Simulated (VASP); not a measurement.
# V3S: relaxation of cell and atoms with PBE

The system is V3S.

```
V S
1.0
    -4.72194    4.72194    2.27534
     4.72194   -4.72194    2.27534
     4.72194    4.72194   -2.27534
V S
12 4
Cartesian
  0.8634 0.8634 3.4677
  0.8634 -0.8634 1.0830
  3.8586 3.8586 1.1923
  -0.8634 0.8634 1.0830
  1.8851 1.8851 1.1915
  1.8851 -1.8851 3.3592
  2.8369 2.8369 -1.0839
  -1.8851 1.8851 3.3592
  3.3767 0.0000 0.0000
  0.0000 6.0672 0.0000
  6.0672 0.0000 0.0000
  0.0000 3.3767 0.0000
  2.7279 0.0000 2.2753
  4.7219 1.9941 0.0000
  1.9941 4.7219 0.0000
  0.0000 2.7279 2.2753
```

```json
{"Program": "VASP 6.6.1", "Task": "relaxation of cell and atoms", "Functional": "PBE", "Potentials or basis": "VASP PAW PBE potentials, release 64 (V_sv, S)", "Cutoff": "520 eV", "k mesh": "7 × 7 × 7", "Occupations": "gaussian, width 0.1 eV", "Spin": "collinear spin, ferromagnetic start", "Starting moments": "[2.0, 2.0, 2.0, 2.0, 2.0, 2.0, 2.0, 2.0, 2.0, 2.0, 2.0, 2.0, 0.0, 0.0, 0.0, 0.0] μB", "Further INCAR settings": "ALGO = Normal; EDIFF = 1e-07; IBRION = 2; POTIM = 0.3; EDIFFG = -0.005; NSW = 60; ISIF = 3"}
```

```
Energy gained by relaxing                             : 0.0 meV/atom
Ionic steps                                           : 2
Pressure after relaxing                               : 0.0 GPa
Largest force after relaxing                          : 0.005 eV/Å
Band gap on the k mesh                                : none (metal or under the smearing width)
Net moment                                            : 0.00 μB per cell
Valence electrons inside the program's atomic spheres : V 11.63, 11.66, 11.68; S 3.70
```

Forces on the atoms (eV/Å):
```
V   -0.003 -0.003 -0.002
V   -0.003  0.003  0.002
V    0.003  0.003 -0.002
V    0.003 -0.003  0.002
V    0.002  0.002  0.004
V    0.002 -0.002 -0.004
V   -0.002 -0.002  0.004
V   -0.002  0.002 -0.004
V   -0.001  0.000  0.000
V    0.000  0.001  0.000
V    0.001  0.000  0.000
V    0.000 -0.001  0.000
S   -0.001  0.000  0.000
S    0.000  0.001  0.000
S    0.001  0.000  0.000
S    0.000 -0.001  0.000
```

Final structure:
```yaml
crystal:
  lattice:
    - [-4.72169, 4.72169, 2.27545]
    - [4.72169, -4.72169, 2.27545]
    - [4.72169, 4.72169, -2.27545]
  atoms:
    - { symbol: V, position: [0.85339, 0.85339, 0.18282] }
    - { symbol: V, position: [0.14661, 0.32942, 0.00000] }
    - { symbol: V, position: [0.67058, 0.67058, 0.81718] }
    - { symbol: V, position: [0.32942, 0.14661, 0.00000] }
    - { symbol: V, position: [0.46147, 0.46147, 0.39923] }
    - { symbol: V, position: [0.53853, 0.93776, 0.00000] }
    - { symbol: V, position: [0.06224, 0.06224, 0.60077] }
    - { symbol: V, position: [0.93776, 0.53853, 0.00000] }
    - { symbol: V, position: [0.00000, 0.35755, 0.35755] }
    - { symbol: V, position: [0.64245, 0.00000, 0.64245] }
    - { symbol: V, position: [0.00000, 0.64245, 0.64245] }
    - { symbol: V, position: [0.35755, 0.00000, 0.35755] }
    - { symbol: S, position: [0.50000, 0.78884, 0.28884] }
    - { symbol: S, position: [0.21116, 0.50000, 0.71116] }
    - { symbol: S, position: [0.50000, 0.21116, 0.71116] }
    - { symbol: S, position: [0.78884, 0.50000, 0.28884] }
```

Levels at points of the mesh, in eV from the Fermi level:
Spin up:
| k point | band 87 | band 88 | band 89 | band 90 | band 91 | band 92 | band 93 | band 94 |
| --- | --- | --- | --- | --- | --- | --- | --- | --- |
| (0.00, 0.00, 0.00) | -0.64 | -0.26 | -0.26 | -0.04 | 0.43 | 0.56 | 0.83 | 0.83 |
Spin down:
```csv
k point,band 88,band 89,band 90,band 91,band 92,band 93
"(0.00, 0.00, 0.00)",-0.26,-0.26,-0.04,0.43,0.56,0.83
```

Run time: 15 min on 4 MPI ranks on Intel(R) Xeon(R) 6975P-C (Granite Rapids) (shared host), peak memory 1.4 GiB a rank.

With open d or f shells a metallic result of PBE can be an artefact of self-interaction; +U or a hybrid may open a gap.
